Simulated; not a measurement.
The system is SnAs.

```
Sn As
1.0
     0.00000    2.84050    2.84050
     2.84050    0.00000    2.84050
     2.84050    2.84050    0.00000
Sn As
1 1
Direct
  0.00000 0.00000 0.00000
  0.50000 0.50000 0.50000
```

| Item | Value |
| --- | --- |
| Program | unnamed code |
| Task | relaxation of cell and atoms |
| Functional | PBE |
| Dispersion | D3(BJ) |
| Potentials or basis | built-in PAW |
| Cutoff | 420 eV (not typed: the program's choice for these potentials) |
| k mesh | 8 × 8 × 8 |
| Occupations | fermi-dirac, width 0.05 eV |
| Spin | no spin polarisation |

At the start: volume 22.92 Å³/atom.

Where does the relaxation end?

It ends after 5 steps and the volume is 23.50 Å³/atom (+2.5 %); space group Fm-3m (No. 225, to 0.05 Å).

Step by step:
```tsv
step	energy change (eV)	largest force (eV/Å)	volume (Å³)
1	0.0000	0.0000	45.84
2	-0.0007	0.0000	48.08
3	-0.0062	0.0000	47.04
4	-0.0062	0.0000	47.00
5	-0.0065	0.0000	47.00
```

Final structure:
```
Sn As
1.0
     0.00000    2.86424    2.86424
     2.86424    0.00000    2.86424
     2.86424    2.86424    0.00000
Sn As
1 1
Direct
  0.00000 0.00000 0.00000
  0.50000 0.50000 0.50000
```

Caveat: the plane-wave basis is chosen anew once the cell has moved, so the energies of steps on either side of that aren't comparable; pairwise dispersion overbinds metals, which lowers pressure and volume.

The PBE+D3(BJ) cell relaxation behind this (2 atoms in its input) needed 3.4 s of wall time on 2 threads of Arm Neoverse V2, with a peak memory of 0.34 GiB. Launch command: `dft run input.yaml --threads 2 --pin off --max-ram 5632MiB --backend cpu --events-out ev --progress --plain --runs-dir out`. The host was shared with other jobs. The program was a development build.
